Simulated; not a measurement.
LuCuTe2 (P-3m1) from a database structure was relaxed with 4 functionals, cell and atoms free, the symmetry of the start kept (meshes: PBE 6×6×4, r2SCAN 6×6×4, PBEsol 6×6×4, LDA 6×6×4). Calculated for a static, non-magnetic cell.

The r2SCAN result:
```yaml
crystal:
  lattice:
    - [4.19328, 0.00000, 0.00000]
    - [-2.09664, 3.63149, 0.00000]
    - [0.00000, 0.00000, 6.63306]
  atoms:
    - { symbol: Lu, position: [0.00000, 0.00000, 0.00000] }
    - { symbol: Cu, position: [0.00000, 0.00000, 0.50000] }
    - { symbol: Te, position: [0.33333, 0.66667, 0.27078] }
    - { symbol: Te, position: [0.66667, 0.33333, 0.72922] }
```

It is trigonal, P-3m1 (No. 164); a = 4.193 Å, c = 6.633 Å in the conventional setting, 25.25 Å³ an atom. Lu has 6 Te at 3.01 Å; Cu has 6 Te at 2.86 Å; Te has 3 Cu at 2.86 Å and 3 Lu at 3.01 Å.

Task: Order the functionals by the relaxed volume, smallest first.
A. LDA
B. r2SCAN
C. PBE
D. PBEsol

Result: A (23.16 Å³/atom), D (23.99 Å³/atom), B (25.25 Å³/atom), C (25.49 Å³/atom).

Task: How does the cell change with PBE?

Result: a = 4.213 Å, c = 6.633 Å; the volume differs by +0.9 % from r2SCAN's. Around Lu lie 6 Te at 3.03 Å; around Cu lie 6 Te at 2.86 Å; around Te lie 3 Cu at 2.86 Å and 3 Lu at 3.03 Å.

Task: How does the cell change with LDA?

Result: a = 4.066 Å, c = 6.471 Å; the volume differs by -8.3 % from r2SCAN's. Around Lu lie 6 Te at 2.95 Å; around Cu lie 6 Te at 2.76 Å; around Te lie 3 Cu at 2.76 Å and 3 Lu at 2.95 Å.

Task: Held at the r2SCAN cell, what mean stress do LDA and PBE find, and does its sign point to their own minimum?

Result: Yes. LDA -5.01 GPa, and its relaxed volume is -8.3 % from r2SCAN's; PBE +0.56 GPa, and its relaxed volume is +0.9 % from r2SCAN's. Compression counts positive, so a positive stress asks for a larger cell.

The cell is metallic with LDA, and these meshes limit the relaxed cells of a metal.

Wall time of the runs with 4 atoms in the input: LDA single point, 14 s; PBE band structure, 17 s; PBE relaxation, 17 s; PBEsol relaxation, 26 s; LDA relaxation, 26 s; r2SCAN relaxation, 45 s. They ran on 2 threads of Arm Neoverse V2. Launch command: `dft run input.yaml --threads 2 --pin off --max-ram 2211MiB --backend cpu --events-out ev --progress --plain --runs-dir out`. The times give a sense of scale, and aren't a controlled comparison. The hosts were shared, so the times are rough. The program was a development build.
